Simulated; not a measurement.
Structure from Materials Project entry mp-894 (possibly hypothetical), not relaxed further.

ZnPt: DFT, r2SCAN, PAW with the program's default frozen-core files, scalar-relativistic.

Command: `dft run input.yaml --threads 1 --pin off --max-ram 2048MiB --backend cpu --events-out ev --progress --plain --runs-dir out` The run took 28 s on 1 thread of Arm Neoverse V1, with other jobs on the host, peak memory 0.48 GiB.

```yaml
crystal:
  lattice:
    - [2.8508629653, 0.0, 0.0]
    - [0.0, 2.8508629653, 0.0]
    - [0.0, 0.0, 3.49456488]
  atoms:
    - { symbol: Zn, position: [0.5, 0.5, 0.5] }
    - { symbol: Pt, position: [0.0, 0.0, 0.0] }
kpoints:
  mp_grid: { grid: [12, 12, 9] }
  band_path:
    path:
      - [0.0, 0.0, 0.0]
      - [0.0, 0.5, 0.0]
      - [0.5, 0.5, 0.0]
      - [0.0, 0.0, 0.0]
      - [0.0, 0.0, 0.5]
      - [0.0, 0.5, 0.5]
      - [0.5, 0.5, 0.5]
      - [0.0, 0.0, 0.5]
      - [0.0, 0.5, 0.0]
    npoints: 14
scf:
  occupations: { method: fermi_dirac, width: 0.05 }
hamiltonian:
  xc: r2scan
  pseudopotentials: { kind: paw }
output:
  forces: true
  stress: true
  eigenvalues: true
  efg: { contact_densities: true }
  populations: true
  bader: true
  dos: { projected: true, de: 0.2, e_range: [-14, 8] }
  write_density: true
  write_potential: true
  elf: true
  volumetric_format: npy
```

Output:

```
Pt: output.efg is read without spin–orbit coupling, which moves field gradients at and beside such atoms by some per cent and up to a factor of two; PAW files take it under magnetization.noncollinear and magnetization.spin_orbit
Engine: dft
Pseudopotentials: kind: paw
Pseudopotential: Zn, paw, valence charge 12, recommended cutoff 500 eV (meta_gga)
Pseudopotential: Pt, paw, valence charge 18, recommended cutoff 500 eV (meta_gga)
Functional definition: r2SCAN
  parameter k0 = 0.174
  parameter k1 = 0.065
  parameter a1 = 4.9479
  exchange = r2scan_x(k0 = k0, k1 = k1, a1 = a1)
  correlation = r2scan_c
Crystal: 2 atoms, lattice volume = 28.402 Å³
Basis set: ecut = 500 eV, 733 PW (Γ), exchange–correlation on 96×96×108 points (64 copies of the dense FFT grid, shifted against one another)
Bands: 19, of which v1, the nominal top of the filled ones, is band 15 counted from 1 (14 counted from 0)
Symmetry: 16 space group operations
Space group: P4/mmm (ITA 123), of the structure as read, at distance tolerance 3.1e-5 Å
k-points: 140 of 1296
Non-local potential: Zn, projectors of the file, l = 0: 2, l = 1: 2, l = 2: 3, l = 3: 1
Non-local potential: Pt, projectors of the file, l = 0: 3, l = 1: 2, l = 2: 2, l = 3: 1
PAW form: soft (Blöchl's): semilocal exchange-correlation on the pseudo side does not see the compensation charge
PAW frozen core: Zn, regenerated for the run's functional (the file was generated under x = pbe(κ = 0.804, μ = 0.2195149727645171), c = pbe(β = 0.06672455060314922))
PAW frozen core: Pt, regenerated for the run's functional (the file was generated under x = pbe(κ = 0.804, μ = 0.2195149727645171), c = pbe(β = 0.06672455060314922))
PAW one-centre angular grid: Zn, 590 points (default); XC on 261 of its mesh's 2673 points in the sphere
PAW one-centre angular grid: Pt, 590 points (default); XC on 160 Gauss nodes
Initial density: superposition of atomic densities (neutral atoms: chi_scale 0, normalization atom), corrected by the library's trained network
Initial wavefunctions: pseudopotential atomic-orbital guess
Functional: x = r2scan, c = r2scan; τ floored in thin density (d = 2e-4 eV/Å³)
SCF iter   1: F=—  HF=-15863.734282 eV  |F-HF|=—  |Δ(HF+E_count)|=         —  Δρ=1.93e-2  dr2=5.92e-2  dr2_τ=1.32e-2  ethr=1.77e-3  ⟨swp⟩=5.3  Hψ=11760  notcnv=0
preconditioner: auto → none  [metal: Δε(μ)=0.105 eV  Ē_g=12.518 eV  σ=0.050 eV  W_gap=0.48  n_scr=6 (ndim 8)  ℏωp=32.7 eV  f_vac=0.000  D(μ)=0.25/eV (n_scr^D=0)  sad-step TF]
SCF iter   2: F=—  HF=-15863.730593 eV  |F-HF|=—  |Δ(HF+E_count)|=   3.69e-3  Δρ=5.17e-3  dr2=6.02e-3  dr2_τ=6.57e-4  ethr=1.97e-4  ⟨swp⟩=2.0  Hψ=5843  notcnv=0  defer=11
SCF iter   3: F=—  HF=-15863.730262 eV  |F-HF|=—  |Δ(HF+E_count)|=   3.32e-4  Δρ=4.94e-3  dr2=4.92e-3  dr2_τ=5.89e-4  ethr=2.01e-5  ⟨swp⟩=2.0  Hψ=4743  notcnv=0  defer=11
SCF iter   4: F=—  HF=-15863.729438 eV  |F-HF|=—  |Δ(HF+E_count)|=   8.23e-4  Δρ=1.59e-3  dr2=8.93e-4  dr2_τ=1.35e-4  ethr=1.64e-5  ⟨swp⟩=2.1  Hψ=4553  notcnv=0  defer=11
SCF iter   5: F=—  HF=-15863.729208 eV  |F-HF|=—  |Δ(HF+E_count)|=   2.31e-4  Δρ=3.70e-4  dr2=3.58e-5  dr2_τ=1.07e-6  ethr=2.98e-6  ⟨swp⟩=1.6  Hψ=4559  notcnv=0  defer=10
SCF iter   6: F=—  HF=-15863.729214 eV  |F-HF|=—  |Δ(HF+E_count)|=   6.66e-6  Δρ=1.02e-4  dr2=2.92e-6  dr2_τ=1.00e-7  ethr=1.19e-7  ⟨swp⟩=2.0  Hψ=4224  notcnv=0  defer=10
SCF iter   7: F=-15863.729215 eV  HF=-15863.729215 eV  |F-HF|=1.71e-8  |Δ(HF+E_count)|=   9.95e-7  Δρ=1.84e-5  dr2=7.27e-8  dr2_τ=3.17e-9  ethr=3.33e-10  ⟨swp⟩=7.2  Hψ=18594  notcnv=0
SCF 1 converged in 7 iterations: F = -15863.729215 eV  dr2 = 7.27e-8
  greatest PAW one-centre occupation: 1.000 electrons in one spin orbital (limit 2), on the Pt atom at site 1 (counted from 0), in its partial waves of l = 0
NSCF: frozen V_eff on 113 k-points
SCF converged after 7 iterations
Free energy (F): -15863.729215 eV
Harris-Foulkes:  -15863.729215 eV  (|F-HF|=1.71e-8)
Internal energy: -15863.726814 eV  (E = F + TS)
E sigma→0 (E₀):  -15863.728015 eV
Entropy (-TS):   -0.002401 eV (-1.200 meV/atom)
Fermi energy:    18.053629 eV
--- Per-component energies (eV) ---
  E_band       = -101.751913
  E_kinetic    = 770.750260
  E_local      = -2986.366796  (includes V_loc(G=0)·N_el)
  E_nonlocal   = 818.322411
  E_hartree    = 1185.234123
  E_xc         = -375.602755
  E_vxc        = -393.766637  (∫ρ·V_xc dr)
  E_paw        = -11328.742382  (= ΣΔE_a)
  E_vpaw       = -706.078440  (= ΣTr[D̂ρ^β])
  E_aug_tail   = 0.000093  (compensation charges beyond the density's cutoff)
  E_vtau       = 24.932560  (kinetic-family band-sum trace: ∫τ·v_τ [+ j·A + Jᵃ·Aᵃ] dr)
  E_ewald      = -3946.907656
  E_core_change = -0.414113  (= ΣΔE_core)
  E_smearing   = -0.002401  (= −TS)
  E_closure    = 0.000000  (closes the sum)
  Σ components = -15863.729215   (vs F -15863.729215, Δ=0.00e0)
--- Forces (eV/Å), atoms counted from 1 ---
  atom   1  Zn     0.00000000    -0.00000000    -0.00000000
  atom   2  Pt    -0.00000000     0.00000000     0.00000000
  max |Σ_I F_I| component: 3.14e-29 eV/Å
--- Stress (GPa, compression-positive) ---
       -0.563303      -0.000000      -0.000000
       -0.000000      -0.563303      -0.000000
       -0.000000      -0.000000      -0.951032
  P = ⅓ Tr σ = -0.6925 GPa (-6.925 kbar)
--- PAW observables at the nuclei: V_zz in 10²¹ V/m², potentials from the cell's mean, atoms counted from 1 ---
  atom   1  Zn V_zz =    -2.209855   η = 0.0000   by run symmetry: allowed
            electrostatic potential = -3956.505777 V   contact ρ = 166452.785188 e/Å³
  atom   2  Pt V_zz =   +17.766965   η = 0.0000   by run symmetry: allowed
            electrostatic potential = -16123.441864 V   contact ρ = 12079151.666570 e/Å³
--- Band table (eV; the first three rows and the last of 140) ---
  k-point 0: bands = ["-82.2798", "-35.9150", "-35.8338", "-35.8338", "7.2319", "9.9857", "10.0304", "10.8254", "10.8254", "11.0587", "13.2265", "13.8350", "16.4259", "16.4259", "16.9938", "20.6837", "26.9987", "26.9987", "27.6292"]
  k-point 1: bands = ["-82.2797", "-35.9173", "-35.8337", "-35.8337", "7.4230", "10.0318", "10.0646", "10.8380", "10.8380", "11.0643", "13.1884", "13.7742", "16.3047", "16.3047", "16.9852", "19.7706", "27.3658", "27.3658", "28.8541"]
  k-point 2: bands = ["-82.2796", "-35.9231", "-35.8334", "-35.8334", "7.9802", "10.1498", "10.1553", "10.8713", "10.8713", "11.0785", "13.0874", "13.5386", "16.0140", "16.0140", "16.9633", "18.0930", "28.3913", "28.3913", "31.4679"]
  k-point 139: bands = ["-82.2622", "-36.0166", "-36.0166", "-35.8936", "10.3371", "10.5280", "10.5280", "11.0719", "11.3374", "12.1132", "12.7155", "12.7155", "16.6004", "18.3125", "21.3793", "23.0622", "23.0622", "23.8002", "25.8475"]
--- Löwdin populations: 2 sites ---
  site symbol       q [e]
     0     Zn     11.0464
     1     Pt     18.4774
  spilling = 0.015873 (of n_electrons = 30.000000)
--- Bader charges: 2 sites ---
  site symbol  charge [e]  shift [e]
     0     Zn      0.6698     0.0043
     1     Pt     -0.6698     0.0043
  estimated error of the sums over rays = 3.1e-4 e
```

populations.tsv:

```
# site	symbol	l	j	q
# orbitals = lowdin
# n_electrons = 30.000000
# spilling = 0.015873
0	Zn	0_4S	-	1.076050
0	Zn	2_3D	-	9.970386
1	Pt	0_5S	-	1.990262
1	Pt	0_6S	-	1.160865
1	Pt	1_5P	-	5.998129
1	Pt	2_5D	-	9.328121
```

bader_charges.tsv:

```
# site	symbol	x_ang	y_ang	z_ang	partial_charge_e	electrons	volume_ang3	relative_density_drop	shared_charge_e	partial_wave_shift_e
# quadrature_error_electrons = 3.1e-4
0	Zn	1.4254	1.4254	1.7473	0.66977	29.33023	10.13	-	0.66977	0.00433
1	Pt	0.0000	0.0000	0.0000	-0.66977	78.66977	18.27	-	-0.66977	0.00433
```
